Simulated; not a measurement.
# InS: further runs on a relaxed guess

This session takes a relaxed cell of InS and sets out to compute bands, density of states and charges, tighten the relaxation, compute its phonons and get its elastic tensor.

Computed with an electronic-structure code (DFT PBE, scalar-relativistic, plane waves, PAW, unless a step's input says otherwise).

1 further run of the same task is left out (set aside as unsound or not needed). Runs told in other sessions of the task aren't counted.

## Step 1: The structure to begin with

Symmetry: Pnnm, No. 58, orthorhombic system. Conventional cell: a = 4.883 Å, b = 10.684 Å, c = 4.000 Å, α = 90.00°, β = 90.00°, γ = 90.00°. Around In (site symmetry m) lie 3 S at 2.54 to 2.58 Å and 1 In at 2.84 Å. S (site symmetry m) has 3 In at 2.54 to 2.58 Å in its first shell of neighbours.

Structure file:

```
In S
1.0
     4.88258    0.00000    0.00000
     0.00000   10.68429    0.00000
     0.00000    0.00000    3.99997
In S
4 4
Direct
  0.12097 0.12062 0.00000
  0.87903 0.87938 0.00000
  0.62097 0.37938 0.50000
  0.37903 0.62062 0.50000
  0.94499 0.34468 0.00000
  0.05501 0.65532 0.00000
  0.44499 0.15532 0.50000
  0.55501 0.84468 0.50000
```

At a tolerance of 0.02 Å it has space group Pnnm (No. 58); it has 26.08 Å³/atom, an uncorrected energy of -0.52 eV/atom over the elements.

## Step 2: Electronic structure at the relaxed geometry

Input file input.yaml:

```yaml
crystal:
  lattice:
    - [4.882578572, 0.0, 0.0]
    - [0.0, 10.6842924206, 0.0]
    - [0.0, 0.0, 3.9999696504]
  atoms:
    - { symbol: In, position: [0.1209688259, 0.1206166498, 0.0] }
    - { symbol: In, position: [0.8790311741, 0.8793833502, 0.0] }
    - { symbol: In, position: [0.6209688259, 0.3793833502, 0.5] }
    - { symbol: In, position: [0.3790311741, 0.6206166498, 0.5] }
    - { symbol: S, position: [0.9449932624, 0.3446819768, 0.0] }
    - { symbol: S, position: [0.0550067376, 0.6553180232, 0.0] }
    - { symbol: S, position: [0.4449932624, 0.1553180232, 0.5] }
    - { symbol: S, position: [0.5550067376, 0.8446819768, 0.5] }
basis:
  ecutwfc: 420
kpoints:
  mp_grid: { grid: [6, 4, 8] }
  band_path:
    path:
      - [[0.0, 0.0, 0.0], [0.5, 0.0, 0.0], [0.5, 0.5, 0.0], [0.0, 0.5, 0.0], [0.0, 0.0, 0.0], [0.0, 0.0, 0.5], [0.5, 0.0, 0.5], [0.5, 0.5, 0.5], [0.0, 0.5, 0.5], [0.0, 0.0, 0.5]]
      - [[0.5, 0.0, 0.0], [0.5, 0.0, 0.5]]
      - [[0.0, 0.5, 0.0], [0.0, 0.5, 0.5]]
      - [[0.5, 0.5, 0.0], [0.5, 0.5, 0.5]]
    npoints: 14
hamiltonian:
  xc: pbe
scf:
  occupations: { method: gaussian, width: 0.02 }
  n_extra_bands: 20
output:
  forces: true
  stress: true
  eigenvalues: true
  populations: true
  dos: { projected: true, de: 0.02, nscf_kmesh: { grid: [9, 6, 12] } }
  bader: true
  write_density: true
  write_potential: true
  elf: true
  volumetric_format: npy
```

Run with:

```bash
$ dft run input.yaml --threads 1 --pin off --max-ram 2560MiB --backend cpu --events-out ev --progress --plain --runs-dir out
```

The log of the run:

```text
Warning: RAYON_NUM_THREADS=1 ignored (pool sized by the plan → 1); use --threads N
scf.n_extra_bands = 20 over 38 filled bands (N_el = 76.0): the run solves 58 bands
Engine: dft, aarch64-unknown-linux-gnu
Pseudopotentials: kind: paw
Pseudopotential: In, paw, valence charge 13, recommended cutoff 420 eV (normal), In.paw
Pseudopotential: S, paw, valence charge 6, recommended cutoff 420 eV (normal), S.paw
Functional definition: PBE
  parameter kappa = 0.804
  parameter beta = 0.06672455060314922
  exchange = pbe_x(kappa = kappa, mu = beta*pi^2/3)
  correlation = pbe_c(beta = beta)
Crystal: 8 atoms, lattice volume = 208.666 Å³
Basis set: ecut = 420 eV, 4095 PW (Γ), exchange–correlation on 72×144×54 points (8 copies of the dense FFT grid, shifted against one another)
Bands: 58, of which v1, the nominal top of the filled ones, is band 38 counted from 1 (37 counted from 0)
Symmetry: 8 space group operations
Space group: Pnnm (ITA 58), of the structure as read, at distance tolerance 5.9e-5 Å
k-points: 60 of 192
Non-local potential: In, projectors of the file, l = 0: 2, l = 1: 2, l = 2: 2, l = 3: 2
Non-local potential: S, projectors of the file, l = 0: 2, l = 1: 2, l = 2: 2
PAW form: soft (Blöchl's): semilocal exchange-correlation on the pseudo side does not see the compensation charge
PAW one-centre angular grid: In, 590 points (default); XC on 64 Gauss nodes
PAW one-centre angular grid: S, 110 points (default); XC on 64 Gauss nodes
Initial density: superposition of atomic densities (neutral atoms: chi_scale 0, normalization atom), corrected by the library's trained network
Initial wavefunctions: pseudopotential atomic-orbital guess
Functional: x = pbe(κ = 0.804, μ = 0.2195149727645171), c = pbe(β = 0.06672455060314922)
SCF iter   1: F=—  HF=-26003.748676 eV  |F-HF|=—  |Δ(HF+E_count)|=         —  Δρ=1.70e-3  dr2=1.23e-2  ethr=1.77e-3  ⟨swp⟩=6.0  Hψ=15070  notcnv=0  defer=432
preconditioner: auto → Resta (q_TF=auto, 2.306 Å⁻¹)  ε∞=3.0  [insulator: Δε(μ)=1.485 eV  Ē_g=15.745 eV  σ=0.020 eV  W_gap=1.00  n_scr=42 (ndim 8)  ℏωp=22.4 eV  f_vac=0.001  D(μ)=0.00/eV (n_scr^D=0)  ε∞_Penn≈3.0]
SCF iter   2: F=—  HF=-26003.741919 eV  |F-HF|=—  |Δ(HF+E_count)|=   6.76e-3  Δρ=9.54e-4  dr2=2.38e-3  ethr=1.62e-5  ⟨swp⟩=2.0  Hψ=6688  notcnv=0  defer=809
SCF iter   3: F=—  HF=-26003.741894 eV  |F-HF|=—  |Δ(HF+E_count)|=   2.41e-5  Δρ=2.70e-4  dr2=2.27e-4  ethr=3.14e-6  ⟨swp⟩=3.0  Hψ=4951  notcnv=0  defer=809
SCF iter   4: F=—  HF=-26003.741932 eV  |F-HF|=—  |Δ(HF+E_count)|=   3.79e-5  Δρ=1.06e-4  dr2=2.43e-5  ethr=2.99e-7  ⟨swp⟩=2.0  Hψ=3511  notcnv=0  defer=809
SCF iter   5: F=—  HF=-26003.742170 eV  |F-HF|=—  |Δ(HF+E_count)|=   2.38e-4  Δρ=2.21e-5  dr2=1.33e-6  ethr=3.20e-8  ⟨swp⟩=2.0  Hψ=4951  notcnv=0  defer=809
SCF iter   6: F=—  HF=-26003.742171 eV  |F-HF|=—  |Δ(HF+E_count)|=   1.08e-6  Δρ=1.00e-5  dr2=1.70e-7  ethr=1.75e-9  ⟨swp⟩=2.2  Hψ=4809  notcnv=0  defer=809
SCF iter   7: F=-26003.742171 eV  HF=-26003.742171 eV  |F-HF|=2.99e-9  |Δ(HF+E_count)|=   1.08e-8  Δρ=1.22e-6  dr2=4.11e-9  ethr=1.32e-10  ⟨swp⟩=16.4  Hψ=26668  notcnv=0
SCF 1 converged in 7 iterations: F = -26003.742171 eV  dr2 = 4.11e-9
NSCF: frozen V_eff on 172 k-points
NSCF: frozen V_eff on 140 k-points
SCF converged after 7 iterations
Free energy (F): -26003.742171 eV
Harris-Foulkes:  -26003.742171 eV  (|F-HF|=2.99e-9)
Internal energy: -26003.742171 eV  (E = F + TS)
E sigma→0 (E₀):  -26003.742171 eV
Fermi energy:    6.797835 eV
--- Per-component energies (eV) ---
  E_band       = -259.261746
  E_kinetic    = 1394.064229
  E_local      = -5800.827839  (includes V_loc(G=0)·N_el)
  E_nonlocal   = 1584.411374
  E_hartree    = 2271.148243
  E_xc         = -1246.534332
  E_vxc        = -742.790361  (∫ρ·V_xc dr)
  E_paw        = -19023.053480  (= ΣΔE_a)
  E_vpaw       = -1236.416805  (= ΣTr[D̂ρ^β])
  E_aug_tail   = 0.000109  (compensation charges beyond the density's cutoff)
  E_ewald      = -5182.950476
  E_smearing   = -0.000000  (= −TS)
  E_closure    = -0.000000  (closes the sum)
  Σ components = -26003.742171   (vs F -26003.742171, Δ=0.00e0)
--- Forces (eV/Å), atoms counted from 1 ---
  atom   1  In     0.00275922    -0.00636832     0.00000000
  atom   2  In    -0.00275922     0.00636832     0.00000000
  atom   3  In     0.00275922     0.00636832     0.00000000
  atom   4  In    -0.00275922    -0.00636832     0.00000000
  atom   5  S     -0.00318135     0.00311541     0.00000000
  atom   6  S      0.00318135    -0.00311541     0.00000000
  atom   7  S     -0.00318135    -0.00311541     0.00000000
  atom   8  S      0.00318135     0.00311541     0.00000000
  max |Σ_I F_I| component: 1.73e-18 eV/Å
--- Stress (GPa, compression-positive) ---
       -0.010638       0.000000       0.000000
        0.000000       0.024928       0.000000
        0.000000       0.000000      -0.020347
  P = ⅓ Tr σ = -0.0020 GPa (-0.020 kbar)
--- Band table (eV; the first three rows and the last of 60) ---
  k-point 0: bands = ["-8.1602", "-8.1537", "-7.9926", "-7.9020", "-7.8497", "-7.8340", "-7.8276", "-7.7933", "-7.7774", "-7.7749", "-7.7652", "-7.7572", "-7.7184", "-7.7161", "-7.7154", "-7.6369", "-7.6080", "-7.5716", "-7.5145", "-7.4866", "-6.6759", "-6.3708", "-5.2417", "-4.8513", "0.3831", "1.4923", "2.2726", "2.6040", "3.4812", "3.5190", "3.7585", "4.1040", "4.2710", "4.4595", "4.8272", "5.2003", "5.3212", "5.7139", "7.6854", "8.7997", "9.4927", "9.7798", "10.3658", "10.3771", "10.6419", "11.2798", "11.5858", "12.2260", "12.6434", "12.9140", "13.6750", "14.5446", "14.7823", "14.8278", "14.9288", "15.0485", "15.4958", "15.8514"]
  k-point 1: bands = ["-8.1559", "-8.1495", "-7.9879", "-7.9154", "-7.8760", "-7.8631", "-7.8256", "-7.8229", "-7.7877", "-7.7705", "-7.7524", "-7.7378", "-7.7270", "-7.7254", "-7.7018", "-7.6345", "-7.6108", "-7.5879", "-7.5084", "-7.4760", "-6.5485", "-6.2535", "-5.2077", "-4.8326", "0.3269", "1.4421", "2.1811", "2.5479", "3.3948", "3.5156", "3.6259", "3.8425", "4.0829", "4.6053", "4.7056", "5.1323", "5.3595", "5.6425", "7.9738", "8.8451", "9.9876", "10.1495", "10.2237", "10.4204", "10.5008", "10.8580", "11.6707", "12.1267", "12.3804", "12.7083", "13.8700", "13.9155", "14.0703", "14.1928", "14.6130", "14.7097", "15.1064", "16.0565"]
  k-point 2: bands = ["-8.1475", "-8.1383", "-7.9848", "-7.9646", "-7.9397", "-7.9387", "-7.8343", "-7.8081", "-7.8000", "-7.7550", "-7.7396", "-7.7375", "-7.7300", "-7.7126", "-7.6834", "-7.6349", "-7.6170", "-7.6112", "-7.4921", "-7.4617", "-6.2224", "-5.9463", "-5.1493", "-4.8164", "0.1626", "1.2864", "1.5643", "2.7415", "2.7809", "3.3254", "3.5798", "3.8480", "4.0086", "4.6153", "4.8180", "5.0993", "5.3547", "5.4232", "8.4875", "8.9427", "9.0031", "9.8899", "10.2535", "10.5219", "10.6328", "11.4218", "11.7240", "11.8476", "11.8912", "12.8452", "13.4125", "13.4220", "13.6121", "13.9273", "14.1115", "14.9181", "15.2859", "15.5710"]
  k-point 59: bands = ["-8.1409", "-8.1409", "-8.1236", "-8.1236", "-7.9560", "-7.9560", "-7.8443", "-7.8443", "-7.7575", "-7.7575", "-7.7323", "-7.7323", "-7.6898", "-7.6898", "-7.6460", "-7.6460", "-7.6198", "-7.6198", "-7.4589", "-7.4589", "-5.2456", "-5.2456", "-5.0534", "-5.0534", "0.7095", "0.7095", "0.9591", "0.9591", "3.0690", "3.0690", "3.1557", "3.1557", "3.8988", "3.8988", "4.0442", "4.0442", "5.5951", "5.5951", "8.0157", "8.0157", "9.9292", "9.9292", "10.1639", "10.1639", "12.2829", "12.2829", "13.1091", "13.1091", "13.5711", "13.5711", "13.7268", "13.7268", "14.7079", "14.7079", "15.5404", "15.5404", "16.0628", "16.0628"]
--- Löwdin populations: 8 sites ---
  site symbol       q [e]
     0     In     12.6578
     1     In     12.6578
     2     In     12.6578
     3     In     12.6578
     4      S      6.2900
     5      S      6.2900
     6      S      6.2900
     7      S      6.2900
  spilling = 0.002751 (of n_electrons = 76.000000)
--- Bader charges: 8 sites ---
  site symbol  charge [e]  shift [e]
     0     In      0.8878     0.0018
     1     In      0.8878     0.0018
     2     In      0.8878     0.0018
     3     In      0.8878     0.0018
     4      S     -0.8878     0.0018
     5      S     -0.8878     0.0018
     6      S     -0.8878     0.0018
     7      S     -0.8878     0.0018
  estimated error of the sums over rays = 3.2e-4 e
```

Run time: 4.3 min. Hardware: 1 thread of Arm Neoverse V1, shared host; peak memory 1.3 GiB.

Site by site:

```
atom  Löwdin electrons  Bader charge (e)  Bader volume (Å³)
 In1             12.66             +0.89               23.6
 In2             12.66             +0.89               23.6
 In3             12.66             +0.89               23.6
 In4             12.66             +0.89               23.6
  S5              6.29             -0.89               28.6
  S6              6.29             -0.89               28.6
  S7              6.29             -0.89               28.6
  S8              6.29             -0.89               28.6
```

The Löwdin counts miss 0.21 of the 76 electrons, which the atomic orbitals do not span, so they are no charges.

bands.tsv at the labelled points (eV, zero at the valence-band top; the bands nearest the gap):

```tsv
point	band 35	band 36	band 37	band 38	band 39	band 40	band 41	band 42
Γ	-1.22	-0.85	-0.72	-0.33	1.64	2.75	3.45	3.74
X	-0.62	-0.62	-0.41	-0.41	2.06	2.06	3.43	3.43
S	-1.12	-1.12	-0.32	-0.32	2.13	2.13	3.21	3.21
Y	-1.00	-1.00	-0.41	-0.41	1.80	1.80	3.59	3.59
Γ	-1.22	-0.85	-0.72	-0.33	1.64	2.75	3.45	3.74
Z	-0.98	-0.98	-0.93	-0.93	2.38	2.38	2.83	2.83
U	-1.87	-1.87	-1.10	-1.10	2.58	2.58	4.08	4.08
R	-2.00	-2.00	-0.45	-0.45	1.97	1.97	3.88	3.88
T	-1.12	-1.12	-0.69	-0.69	2.50	2.50	2.76	2.76
Z	-0.98	-0.98	-0.93	-0.93	2.38	2.38	2.83	2.83
X	-0.62	-0.62	-0.41	-0.41	2.06	2.06	3.43	3.43
U	-1.87	-1.87	-1.10	-1.10	2.58	2.58	4.08	4.08
Y	-1.00	-1.00	-0.41	-0.41	1.80	1.80	3.59	3.59
T	-1.12	-1.12	-0.69	-0.69	2.50	2.50	2.76	2.76
S	-1.12	-1.12	-0.32	-0.32	2.13	2.13	3.21	3.21
R	-2.00	-2.00	-0.45	-0.45	1.97	1.97	3.88	3.88
```

Highest filled and lowest empty level along the path:

```
distance (1/Å)  highest filled (eV)  lowest empty (eV)
          0.00                -0.33               1.64
          0.18                -0.42               1.76
          0.37                -0.04               1.78
          0.55                -0.15               1.85
          0.69                -0.40               2.06
          0.77                -0.36               2.08
          0.85                -0.33               2.11
          0.94                -0.32               2.13
          1.12                -0.30               2.06
          1.31                -0.23               1.81
          1.49                -0.37               1.79
          1.62                -0.29               1.64
          1.71                -0.18               1.50
          1.79                -0.26               1.57
          1.87                -0.33               1.64
          2.10                -0.42               2.00
          2.32                -0.71               2.57
          2.55                -0.88               2.23
          2.75                -0.81               2.34
          2.94                -0.76               2.48
          3.12                -0.97               2.61
          3.30                -1.10               2.58
          3.39                -0.98               2.48
          3.47                -0.71               2.23
          3.56                -0.48               2.01
          3.69                -0.46               1.98
          3.87                -0.52               2.12
          4.06                -0.62               2.42
          4.24                -0.69               2.50
          4.33                -0.73               2.48
          4.41                -0.81               2.42
          4.49                -0.90               2.39
          4.59                -0.39               2.09
          4.82                -0.35               2.51
          5.04                -0.70               2.63
          5.26                -1.08               2.58
          5.43                -0.38               1.84
          5.66                -0.34               2.11
          5.88                -0.52               2.47
          6.11                -0.69               2.50
          6.27                -0.28               2.32
          6.50                -0.50               2.21
          6.72                -0.49               2.00
```

States per cell in windows of 1 eV, from dos.tsv and pdos.tsv (zero at the valence-band top):

```
from  to  total  In 5s  In 5p  S 3p
  -5  -4   3.13   1.00   0.33  1.61
  -4  -3   2.46   0.26   0.60  1.47
  -3  -2   6.40   0.27   1.44  4.49
  -2  -1   7.39   0.27   1.13  5.80
  -1   0   4.83   0.31   1.02  3.37
   0   1   0.00   0.00   0.00  0.00
   1   2   0.41   0.18   0.05  0.13
   2   3   4.01   1.62   0.80  1.18
   3   4   3.89   0.33   2.29  0.70
   4   5   5.44   0.43   3.21  0.93
   5   6   3.95   0.30   2.30  0.59
   6   7   6.18   0.21   3.48  0.85
```

Below -5 eV lie 52 or so more states.

Density in a lattice plane of the grid's cell (edges 4.88 and 10.68 Å, at 0.000 of the third edge), which holds In and S.

Ten even steps from '0' (0.02 e/Å³) to '9' (9.67 e/Å³):
```
0000000011
2000000069
2000000058
0000000001
0000000000
1100000000
0010000000
1100000000
0000000000
0000000000
0000000000
1000000001
0000000010
1000000001
0000000000
0100000000
2850000000
2960000000
0110000000
0000000000
```
Columns run along the first of these edges and rows up along the second, over one cell in 10 and 20 even steps from the bottom left corner. Atoms in the plane (fractional): In at (0.12, 0.12), In at (0.88, 0.88), S at (0.94, 0.34), S at (0.06, 0.66).

ELF in the same plane.

Ten even steps from '0' (0.00) to '9' (0.92):
```
2451001232
1220001200
2210001200
2330000122
8873000025
7786100169
2187200289
9785100189
7751000026
0000000000
7620000157
9981001587
2982002781
7961001687
8520000378
2221000033
2002100012
1002100022
2232100154
6542000245
```
Columns run along the first of these edges and rows up along the second, over one cell in 10 and 20 even steps from the bottom left corner. Atoms in the plane (fractional): In at (0.12, 0.12), In at (0.88, 0.88), S at (0.94, 0.34), S at (0.06, 0.66).

Both are smooth fields of the valence electrons: close to the nuclei they are not physical.

Outside the cores ELF peaks at 0.93 beside S, off the lines to its neighbours, 0.8 Å from S; 0.88 in the shell around S, 0.8 Å from S; 0.87 on the S–In line, 0.9 Å from S.

## Step 3: Variant: occupations.width 0.001, ecutwfc left out

Input file input.yaml:

```yaml
crystal:
  lattice:
    - [4.882578572, 0.0, 0.0]
    - [0.0, 10.6842924206, 0.0]
    - [0.0, 0.0, 3.9999696504]
  atoms:
    - { symbol: In, position: [0.1209688259, 0.1206166498, 0.0] }
    - { symbol: In, position: [0.8790311741, 0.8793833502, 0.0] }
    - { symbol: In, position: [0.6209688259, 0.3793833502, 0.5] }
    - { symbol: In, position: [0.3790311741, 0.6206166498, 0.5] }
    - { symbol: S, position: [0.9449932624, 0.3446819768, 0.0] }
    - { symbol: S, position: [0.0550067376, 0.6553180232, 0.0] }
    - { symbol: S, position: [0.4449932624, 0.1553180232, 0.5] }
    - { symbol: S, position: [0.5550067376, 0.8446819768, 0.5] }
kpoints:
  mp_grid: { grid: [6, 4, 8] }
hamiltonian:
  xc: pbe
scf:
  occupations: { method: gaussian, width: 0.001 }
output:
  forces: true
  eigenvalues: true
  stress: true
```

Run with:

```bash
$ dft run input.yaml --threads 1 --pin off --max-ram 2560MiB --backend cpu --events-out ev --progress --plain --runs-dir out
```

The log of the run (excerpt; [...] marks lines left out):

```text
Warning: RAYON_NUM_THREADS=1 ignored (pool sized by the plan → 1); use --threads N
[...]
Pseudopotentials: kind: paw
Pseudopotential: In, paw, valence charge 13, recommended cutoff 420 eV (normal), In.paw
Pseudopotential: S, paw, valence charge 6, recommended cutoff 420 eV (normal), S.paw
Functional definition: PBE
[...]
Crystal: 8 atoms, lattice volume = 208.666 Å³
[...]
  atom   5  S     -0.00320316     0.00313951     0.00000000
  atom   6  S      0.00320316    -0.00313951     0.00000000
  atom   7  S     -0.00320316    -0.00313951     0.00000000
  atom   8  S      0.00320316     0.00313951     0.00000000
[...]
--- Stress (GPa, compression-positive) ---
       -0.010705       0.000000       0.000000
        0.000000       0.024954       0.000000
        0.000000       0.000000      -0.020353
  P = ⅓ Tr σ = -0.0020 GPa (-0.020 kbar)
--- Band table (eV; the first three rows and the last of 60) ---
[...]
```

It took 32 s on 1 thread of Arm Neoverse V1, shared host; peak memory 0.66 GiB.

| run | ending | energy change | pressure (GPa) | gap (eV) | force (eV/Å) | cycles | time |
| --- | --- | --- | --- | --- | --- | --- | --- |
| step 2 | converged | 0 | 0.0 | 1.50 | 0.01 | 7 | 4.3 min |
| variant | converged | 0.0 meV/atom (σ→0) | 0.0 | 1.50 | 0.01 | 6 | 32 s |

The changed input (smearing) leaves the energy the same to the digits printed.

[end of part 1 of 4]
